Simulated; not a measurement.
## CsGeBr3: pressure against volume

CsGeBr3, Pm-3m, a = 5.608 Å. The structure is a Materials Project entry; whether it is the stable form wasn't checked. The program: PBE, PAW, 420 eV, Γ-centred 6×6×6 mesh on 5 atoms, Gaussian smearing 0.02 eV; no spin polarisation. Symmetry fixes shape and atoms, so the cell is only scaled; pressure is positive in compression.

```tsv
V (Å³/atom)	P (GPa)
31.034	3.91
32.092	2.68
33.150	?
34.208	0.77
35.266	0.02
36.324	-0.61
37.382	-1.14
38.793	-1.72
```

Take V0 = 35.266 Å³/atom, count pressures from its P0 = 0.02 GPa, fit the third-order Birch–Murnaghan form to the other rows, and predict the missing pressure.

With the Eulerian strain f = ½[(V0/V)^(2/3) − 1] and y = (P − P0)/[3f(1 + 2f)^(5/2)], the form is the line y = B0 + 1.5 B0 (B0′ − 4) f. Rows (f, y): 0.04448, 23.56; 0.03245, 23.35; 0.01026, 23.16; -0.00976, 22.60; -0.01905, 22.37; -0.03078, 22.09. Means f = 0.004600, y = 22.855; Σ(Δf)² = 0.004415, ΣΔfΔy = 0.08583; the slope is their ratio. y = 22.77 + 19.44 f GPa, so B0 = 22.8 GPa and B0′ = 4 + 2 × (19.44)/(3 × 22.77) = 4.57. At V = 33.150, f = 0.02106, y = 23.179 and P = 1.64 GPa. The run gave 1.64 GPa, the same to the digits shown.

Symmetry holds off the tilts and polar distortions that many cubic perovskites undergo.

Wall times with 5 atoms in the input, where recorded: PBE single point (7 runs), 3.8 to 4.8 s each on one thread of Intel Xeon Platinum 8488C (Sapphire Rapids); PBE cell relaxation, 31 s on one thread of Arm Neoverse V2. This isn't a like-for-like benchmark. The hosts were shared, and the program was a development build.
